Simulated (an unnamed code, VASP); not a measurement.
## Cu2O (Cuprite): VASP beside the unnamed code

```
Cu O
1.0
     4.26000    0.00000    0.00000
     0.00000    4.26000    0.00000
     0.00000    0.00000    4.26000
Cu O
4 2
Direct
  0.75000 0.25000 0.75000
  0.75000 0.75000 0.25000
  0.25000 0.75000 0.75000
  0.25000 0.25000 0.25000
  0.50000 0.50000 0.50000
  0.00000 0.00000 0.00000
```

Alike in both runs: task single point; functional PBE; k mesh 6 × 6 × 6; occupations gaussian, width 0.014 eV; no spin polarisation.

```csv
,VASP,unnamed code
version,VASP 6.6.1,unnamed code
potentials or method,"VASP PAW PBE potentials, release 64 (Cu, O)",unnamed-code PAW
plane-wave cutoff (eV),520,420
valence electrons in the cell,56,88
```

```tsv
	VASP	unnamed code	unnamed code less VASP
gap on the k mesh at the Fermi level (eV)	0.54	0.53	-0.005
least direct gap on the mesh (eV)	0.54	0.53	-0.005
pressure (GPa)	4.0	3.2	-0.81
```

The functional is the same, so the differences come from potentials, cutoffs and numerics. The two sets of potentials don't hold the same shells in valence.

Caveats: the pressure holds a Pulay correction of +0.4 GPa for the finite cutoff (unnamed code). A k mesh can miss the band edges.

Time and hardware:

|  | VASP | unnamed code |
| --- | --- | --- |
| wall time | not given | 6.3 s |
| run on | 1 core | 2 threads |
| processor | Intel Xeon Platinum 8488C (Sapphire Rapids) | Intel Xeon at 2.5 GHz (Skylake/Cascade Lake) |
| launch command | `mpirun -np 1 vasp_std > vasp.out` | `dft run input.yaml --threads 2 --pin off --max-ram 5632MiB --backend cpu --events-out ev --progress --plain --runs-dir out` |

Each run was timed once on a shared host, so it is rough. A time includes anything else that the run computed. The unnamed code was a development build.
